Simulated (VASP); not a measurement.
# CsSnBr₃: optical spectrum of independent particles, by functional

CsSnBr₃, Pm-3m (no. 221), 5 atoms in the cell.

| Functional | ε at zero frequency, electronic | Direct gap on the mesh (eV) | Time (s) |
|---|---|---|---|
| PBE | 9.20 | 0.50 | 30 |
| LDA | 11.12 | 0.42 | 28 |
| PBEsol | 10.92 | 0.42 | 27 |
| r2SCAN | 7.08 | 0.68 | 111 |
| TPSS | 7.75 | 0.61 | 86 |

Limits: Spin-orbit coupling is left out, which can matter with atoms this heavy; the pull between electron and hole is left out.

## Input of the first row

INCAR:
```
SYSTEM = CsSnBr3
PREC = Accurate
ENCUT = 280
ISMEAR = 0
SIGMA = 0.02
EDIFF = 1E-7
LASPH = .True.
KPAR = 4
LWAVE = .True.
LCHARG = .False.
LOPTICS = .True.
ALGO = Normal
NBANDS = 50
NEDOS = 2000
CSHIFT = 0.1
GGA = PE
```

KPOINTS:
```
k-points
0
Gamma
  8 8 8
```

POSCAR:
```
CsSnBr3
1.0
    5.8390056100      0.0000000000      0.0000000000
    0.0000000000      5.8390056100      0.0000000000
    0.0000000000      0.0000000000      5.8390056100
Cs Sn Br
1 1 3
Direct
    0.0000000000      0.0000000000      0.0000000000
    0.5000000000      0.5000000000      0.5000000000
    0.0000000000      0.5000000000      0.5000000000
    0.5000000000      0.5000000000      0.0000000000
    0.5000000000      0.0000000000      0.5000000000
```

Commands:
```
cat potpaw_PBE.64/Cs_sv/POTCAR potpaw_PBE.64/Sn_d/POTCAR potpaw_PBE.64/Br/POTCAR > POTCAR
mpirun -np 4 vasp_std > vasp.out
```

Changes of the last row against the first:
```
- GGA = PE
+ METAGGA = TPSS
+ LMIXTAU = True
```

VASP 6.6.1 took 30 s on 4 cores (Intel Xeon 6975P-C (Granite Rapids)), a shared host.
